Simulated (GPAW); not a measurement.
# LiO (P4/mmm) in GPAW: settings compared

Aim: see how the results for LiO move with the level of theory and the settings. Levels: LDA, PBEsol. Tasks: equation of state.

All numbers are computed with GPAW 26.7.0; they aren't measurements. Logs are shortened: lines on timing, memory, paths and dates and some standing lists are left out, and cuts for length are marked. The log counts tension as positive stress, the text compression.

## Step 1: The structure

The structure is tetragonal, space group P4/mmm (No. 123). Conventional cell: a = 2.672 Å, b = 2.672 Å, c = 2.132 Å, α = 90.00°, β = 90.00°, γ = 90.00°. O (site symmetry 4/mmm) is surrounded by 2 O at 2.13 Å and 8 Li at 2.17 Å. Around Li (site symmetry 4/mmm) lie 2 Li at 2.13 Å and 8 O at 2.17 Å.

The cell comes from a database or a generator and needn't be the stable form of this composition.

## Step 2: Equation of state, LDA

The input, run.py:

```python
from ase import Atoms
from ase.eos import EquationOfState
from ase.io import Trajectory
from ase.units import GPa
from gpaw import GPAW, PW

atoms = Atoms(['O', 'Li'],
              cell=[[2.671606, 0.0, 0.0],
                    [0.0, 2.671606, 0.0],
                    [0.0, 0.0, 2.131882]],
              scaled_positions=[[0.5, 0.5, 0.5],
                                [0.0, 0.0, 0.0]],
              pbc=True)

traj = Trajectory('eos.traj', 'w')
volumes, energies = [], []
for x in [0.94, 0.96, 0.98, 1.0, 1.02, 1.04, 1.06]:
    a = atoms.copy()
    a.set_cell(atoms.cell * x**(1 / 3), scale_atoms=True)
    calc = GPAW(mode=PW(800),
                xc='LDA',
                kpts={'size': (10, 10, 12), 'gamma': True},
                occupations={'name': 'fermi-dirac', 'width': 0.05},
                nbands=11,
                convergence={'density': 1e-05, 'energy': 1e-05},
                maxiter=150,
                txt=f'eos-{x:.2f}.txt')
    a.calc = calc
    energies.append(a.get_potential_energy(force_consistent=True))
    volumes.append(a.get_volume())
    p = -a.get_stress()[:3].mean() / GPa
    calc.write(f'eos-{x:.2f}.gpw')
    traj.write(a)
    print(f'{x:.2f} {volumes[-1]:10.4f} A^3 {energies[-1]:14.6f} eV {p:9.3f} GPa', flush=True)

v0, e0, B = EquationOfState(volumes, energies, eos='birchmurnaghan').fit()
print(f'V0 = {v0:.4f} A^3, E0 = {e0:.6f} eV, B0 = {B / GPa:.2f} GPa')
```

Potentials or basis: the program's PAW data sets (release 1.2.1) made for this functional, pw.

Started as:

```sh
OMP_NUM_THREADS=1 python run.py
```

The log of the run:

```text
__  _  _
 | _ |_)|_||  |
 |__||  | ||/\| - 26.7.0

Input parameters:
  mode=PW(ecut=800.0),
  convergence={'density': 1e-05, 'energy': 1e-05},
  kpts=MonkhorstPack(size=(10, 10, 12), gamma=True),
  maxiter=150,
  nbands=11,
  occupations=Occupations(name='fermi-dirac', width=0.05),
  xc=XC(name='LDA')

Diagonalizing LCAO Hamiltonian
Converting LCAO to pw mode
   .-----.
  /|     |
 * |     |
 | .-O---.
 |/     /
 Li----*

Atoms  # Å, Bohr magnetons
|   | symbol |        x |        y |        z |    initial magnetic moments |
|---|--------|----------|----------|----------|-----------------------------|
| 0 |      O | 1.308534 | 1.308534 | 1.044181 | ( 0.0000,  0.0000,  0.0000) |
| 1 |     Li | 0.000000 | 0.000000 | 0.000000 | ( 0.0000,  0.0000,  0.0000) |

Unit cell  # Å
| periodic |        x |        y |        z |  lengths |    angles |
|----------|----------|----------|----------|----------|-----------|
|      yes | 2.617068 | 0.000000 | 0.000000 | 2.617068 | 90.000000 |
|      yes | 0.000000 | 2.617068 | 0.000000 | 2.617068 | 90.000000 |
|      yes | 0.000000 | 0.000000 | 2.088362 | 2.088362 | 90.000000 |

Number of symmetries: 16
Symmetry operations  # r_c * U_cc + t_c -> r_c
|    | kind |            matrix            |
|----|------|------------------------------|
|  0 |  E   |  1, 0, 0,  0, 1, 0,  0, 0, 1 |
|  1 |  σ   |  1, 0, 0,  0, 1, 0,  0, 0,-1 |
|  2 |  σ   |  1, 0, 0,  0,-1, 0,  0, 0, 1 |
|  3 |  C2  |  1, 0, 0,  0,-1, 0,  0, 0,-1 |
|  4 |  σ   |  0, 1, 0,  1, 0, 0,  0, 0, 1 |
|  5 |  C2  |  0, 1, 0,  1, 0, 0,  0, 0,-1 |
|  6 |  C4  |  0, 1, 0, -1, 0, 0,  0, 0, 1 |
|  7 |  S4  |  0, 1, 0, -1, 0, 0,  0, 0,-1 |
|  8 |  C4  |  0,-1, 0,  1, 0, 0,  0, 0, 1 |
|  9 |  S4  |  0,-1, 0,  1, 0, 0,  0, 0,-1 |
| 10 |  σ   |  0,-1, 0, -1, 0, 0,  0, 0, 1 |
| 11 |  C2  |  0,-1, 0, -1, 0, 0,  0, 0,-1 |
| 12 |  σ   | -1, 0, 0,  0, 1, 0,  0, 0, 1 |
| 13 |  C2  | -1, 0, 0,  0, 1, 0,  0, 0,-1 |
| 14 |  C2  | -1, 0, 0,  0,-1, 0,  0, 0, 1 |
| 15 |  i   | -1, 0, 0,  0,-1, 0,  0, 0,-1 |

BZ-sampling:
  Number of BZ points: 1200
  Number of IBZ points: 147

  Monkhorst-Pack size: [10, 10, 12]
  Monkhorst-Pack shift: [0.05, 0.05, 0.041666666666666664]

K-points  # in reciprocal-cell coordinates
|     |                                coordinates |     weight |
|-----|--------------------------------------------|------------|
|   0 | (  0.00000000,   0.00000000,  -0.00000000) | 0.00083333 |
|   1 | (  0.00000000,   0.00000000,   0.08333333) | 0.00166667 |
|   2 | (  0.00000000,   0.00000000,   0.16666667) | 0.00166667 |
|   3 | (  0.00000000,   0.00000000,   0.25000000) | 0.00166667 |
|   4 | (  0.00000000,   0.00000000,   0.33333333) | 0.00166667 |
|   5 | (  0.00000000,   0.00000000,   0.41666667) | 0.00166667 |
|   6 | (  0.00000000,   0.00000000,   0.50000000) | 0.00083333 |
|   7 | (  0.10000000,   0.00000000,  -0.00000000) | 0.00333333 |
|   8 | (  0.10000000,   0.00000000,   0.08333333) | 0.00666667 |
|   9 | (  0.10000000,   0.00000000,   0.16666667) | 0.00666667 |
| ... |                                            |            |
| 146 | (  0.50000000,   0.50000000,   0.50000000) | 0.00083333 |

Plane wave coefficients: 760
Cutoff: 800.0 eV

Spin-components: 1 (collinear spins)
Bands:           11
Projectors:      8
Spin-degeneracy: 2
Datatype:        complex128

Parallelization:
  kpt:    1
  domain: 1
  band:   1

Density:
  Valence electrons: 7.0
  Components: 1
  Grid points: [18 18 14]
  Charge: 0.0  # |e|

Potential:
  Grid points: [18 18 14]

species:
  O:
    name:    Oxygen
    Z:       8.0
    valence: 6
    core:    2
    charge:  0.0  # [|e|]
    compensation charges:
      type: gauss
      rc: 0.21  # [Å]
      lmax: 2
    cutoffs:
      filter: 1.17  # [Å]
      core: 0.83  # [Å]
    projectors
    | kind |    occ | energy [eV] | rcut [Å] |
    |------|--------|-------------|----------|
    |   2s |  2.000 |     -23.752 |    0.688 |
    |   2p |  4.000 |      -9.195 |    0.598 |
    |    s |        |       3.459 |    0.688 |
    |    p |        |      18.016 |    0.598 |
    |    d |        |       0.000 |    0.619 |

    Using partial waves for O as LCAO basis

  Li:
    name:    Lithium
    Z:       3.0
    valence: 1
    core:    2
    charge:  0.0  # [|e|]
    compensation charges:
      type: gauss
      rc: 0.33  # [Å]
      lmax: 2
    cutoffs:
      filter: 1.91  # [Å]
      core: 2.55  # [Å]
    projectors
    | kind |    occ | energy [eV] | rcut [Å] |
    |------|--------|-------------|----------|
    |   2s |  1.000 |      -2.874 |    1.058 |
    |   2p |  0.000 |      -1.126 |    1.058 |
    |    s |        |      24.338 |    1.058 |

    Using partial waves for Li as LCAO basis

Reference energy: -2227.516864  # eV

eigensolver:
  PPCG
  Converge bands: occupied
  niter=2

density mixing:
  MSR1-Mixer
  Pratt-step length: 0.05
  Maximum mixing coefficient: 0.75
  Old densities: 10
  SVD Regularization: 0.005
  Good broyden scale: 1.0
  Trust region scale: 1.0
  Backstep threshold: 4.0
  History deletion threshold: 6.0
  Fourier metric: weight=20.0, sigma=0.015

occupation numbers:
  Fermi-Dirac:
    width: 0.0500  # eV

poisson solver:
  ecut: 6400.0  # eV

xc functional:
  name: None

convergence criteria:
- Maximum integral of absolute [dens]ity change: 1e-05 electrons / valence electron
- Maximum [total energy] change in last 3 cyles: 1e-05 eV / valence electron
- Maximum integral of absolute [eigenst]ate change: 4e-08 eV^2 / valence electron
maximum number of iterations: 150

SCF iterations
|iter     | |      energy | eigst |  dens |
|---------|-|-------------|-------|-------|
|iter:   1| |  -10.295184 | -0.03 |       |
|iter:   2| |  -10.270582 | -3.08 | -1.01 |
|iter:   3| |  -10.138067 | -2.08 | -1.04 |
|iter:   4| |  -10.138401 | -4.35 | -1.90 |
|iter:   5| |  -10.138558 | -5.05 | -2.30 |
|iter:   6| |  -10.138557 | -6.39 | -3.18 |
|iter:   7| |  -10.138555c| -7.81c| -3.79 |
|iter:   8| |  -10.138556c| -8.75c| -4.34 |
|iter:   9| |  -10.138555c| -9.28c| -5.30c|

Converged in 9 steps
Energy contributions relative to reference atoms: (reference = -2227.516864)

Energy contributions:
  Kinetic:          11.356132
  Coulomb:         -10.834176
  Zero:              0.213521
  External:          0.000000
  Xc:              -10.869720
  Entropy:          -0.008626
  Spinorbit:         0.000000
  ----------------------------
  Free energy:     -10.142868
  Extrapolated:    -10.138555

dipole moment: (-1.503020, -1.503020, -1.199376)  # |e|*Ang

Fermi level: 3.052
Eigenvalues  # (at kpt = [0.000, 0.000, -0.000])
| band index |      eig [eV] | occ [0-2] |
|------------|---------------|-----------|
|          0 |       -15.432 |     2.000 |
|          1 |         1.592 |     2.000 |
|          2 |         1.592 |     2.000 |
|          3 |         4.979 |     0.000 |
|          4 |        12.138 |     0.000 |
|          5 |        17.937 |     0.000 |
|          6 |        22.384 |     0.000 |
|          7 |        22.384 |     0.000 |
|          8 |        25.743 |     0.000 |
|          9 |        30.806 |     0.000 |
|         10 |        36.289 |     0.000 |

No gap
No difference between direct/indirect transitions

Stress tensor  # eV/Ang^3
|        x |        y |        z |
|----------|----------|----------|
| 0.000214 | 0.000000 | 0.000000 |
| 0.000000 | 0.000214 | 0.000000 |
| 0.000000 | 0.000000 | 0.053389 |

# Writing to eos-0.94.gpw (mode='')
```

It took 2.8 min on 1 thread of Intel Xeon Platinum 8488C (Sapphire Rapids), shared host; peak memory 0.23 GiB.

What came out:

```
Equilibrium volume                        : 6.99 Å³/atom (rough: see the caveat)
Bulk modulus at fixed shape and positions : 121 GPa (rough)
```

Energy against volume, from the lowest point:
| volume (Å³/atom) | energy (meV/atom) |
| --- | --- |
| 7.152 | 0.00 |
| 7.304 | 3.60 |
| 7.456 | 9.16 |
| 7.608 | 16.48 |
| 7.760 | 25.35 |
| 7.912 | 35.59 |
| 8.065 | 47.07 |

Caveat: the data sets keep Ga 3d, Li 1s and Be 1s frozen, and some such compounds lay over 1.5 % in volume off other programs; the minimum lies near or beyond the end of the volumes run; the cell was scaled at fixed shape and fractional positions, which overstates the stiffness of a crystal with free parameters, most of all of layers and chains.

## Step 3: Equation of state, PBEsol

run.py: that of step 2 with these lines changed.

```diff
@@ -4,3 +4,5 @@
 from ase.units import GPa
-from gpaw import GPAW, PW
+from gpaw import GPAW, PW, setup_paths
+
+setup_paths.insert(0, '.')
 
@@ -20,3 +22,3 @@
     calc = GPAW(mode=PW(800),
-                xc='LDA',
+                xc='PBEsol',
                 kpts={'size': (10, 10, 12), 'gamma': True},
```

Potentials or basis: PAW data sets generated in the run's folder for this functional, pw.

Started as:

```sh
gpaw-setup -f PBEsol Li O
OMP_NUM_THREADS=1 python run.py
```

Run time: 2.8 min. Hardware: 1 thread of Intel Xeon Platinum 8488C (Sapphire Rapids), shared host; peak memory 0.22 GiB.

The run converged. Its results:

```
Equilibrium volume                        : 7.20 Å³/atom
Bulk modulus at fixed shape and positions : 106 GPa
Pressure derivative of the bulk modulus   : 4.3
```

Energy against volume, from the lowest point:
```tsv
volume (Å³/atom)	energy (meV/atom)
7.152	0.00
7.304	0.38
7.456	2.73
7.608	6.85
7.760	12.52
7.912	19.63
8.065	27.99
```

Caveat: the data sets keep Ga 3d, Li 1s and Be 1s frozen, and some such compounds lay over 1.5 % in volume off other programs; the cell was scaled at fixed shape and fractional positions, which overstates the stiffness of a crystal with free parameters, most of all of layers and chains.
